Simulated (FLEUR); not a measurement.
**MoRh: equation of state with SCAN**

The system is MoRh.

```xyz
2
Lattice="2.7954 0.0000 0.0000 -1.3977 2.4209 0.0000 0.0000 0.0000 4.4374" Properties=species:S:1:pos:R:3 pbc="T T T"
Rh    0.0000    1.6139    0.0000
Mo    0.0000    0.0000    2.2187
```

The cell comes from a database or a generator and needn't be the stable form of this composition.

```yaml
Program: FLEUR MaX-R8.1 (later development tree)
Task: equation of state
Functional: SCAN
Potentials_or_basis: all-electron
Basis: FLAPW
Kmax: 4.21 1/bohr
k_mesh: 11 × 11 × 6
Occupations: fermi-dirac, width 0.05 eV
Spin: no spin polarisation
```

| Quantity | Value |
| --- | --- |
| Equilibrium volume | 14.40 Å³/atom |
| Bulk modulus at fixed shape and positions | 293 GPa |

Energy against volume, from the lowest point:
```csv
volume (Å³/atom),energy (meV/atom)
14.114,5.29
14.414,0.00
15.015,22.28
15.616,80.51
15.916,120.62
```

Caveat: the meta-GGA is that of a development version, with a GGA for the radial functions and cores and without core tails; the cell was scaled at fixed shape and fractional positions, which overstates the stiffness of a crystal with free parameters, most of all of layers and chains.
